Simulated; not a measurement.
**AlGaN2 (P3m1), two-dimensional strain map**

Method: DFT PBE, scalar-relativistic, plane waves, PAW. Settings: plane waves to 420 eV, k-mesh 9×9×6 (Γ-centred), Gaussian smearing 0.05 eV. No spin polarisation. Energies are free energies at this smearing, counted from the undisturbed cell; pressure is positive in compression.

Reference structure (as given, not relaxed at this level; it stands at 5.0 GPa, and it needn't be the usual structure):

```xyz
4
Lattice="3.1453 0.0000 0.0000 -1.5726 2.7239 0.0000 0.0000 0.0000 5.0969" Properties=species:S:1:pos:R:3 pbc="T T T"
Al    3.1453    0.0000    5.0931
Ga    1.5726    0.9080    2.5340
N     1.5726    0.9080    0.5699
N     3.1453    0.0000    3.2017
```

The cell is strained by p along both x and y and by q along z, fractional coordinates fixed. Points are written (p, q).

Energy above the undisturbed cell in meV/atom (a dash: not computed):

```
 p \ q  -0.050  -0.025  0.000  0.025  0.050
-0.050   232.0   174.1  141.8  130.6  136.5
-0.025   117.8       –   42.1      –   48.8
 0.000    62.9    19.3    0.0    0.6   17.2
 0.025    55.7       –    4.5      –   30.9
 0.050    86.5    54.8   46.0   55.8   80.7
```

Pressure in GPa:

```
 p \ q  -0.050  -0.025  0.000  0.025  0.050
-0.050    47.8    39.2   31.9   25.8   20.6
-0.025    30.7       –   16.8      –    7.1
 0.000    17.3    10.6    5.0    0.5   -3.3
 0.025     6.8       –   -4.0      –  -11.2
 0.050    -1.3    -6.6  -10.9  -14.4  -17.1
```

Gap on the k-mesh in eV:

| p \ q | -0.050 | -0.025 | 0.000 | 0.025 | 0.050 |
| --- | --- | --- | --- | --- | --- |
| -0.050 | 4.01 | 3.70 | 3.36 | 3.00 | 2.62 |
| -0.025 | 3.70 | – | 3.15 | – | 2.52 |
| 0.000 | 3.29 | 3.12 | 2.88 | 2.61 | 2.34 |
| 0.025 | 2.86 | – | 2.57 | – | 2.11 |
| 0.050 | 2.47 | 2.34 | 2.20 | 2.05 | 1.84 |

Time and hardware: 21 of the runs behind this (PBE single point; inputs of 4 atoms) took 3.9 to 4.5 s of wall time each (median 4.2 s), on one thread (processor not recorded). The program was a development build.
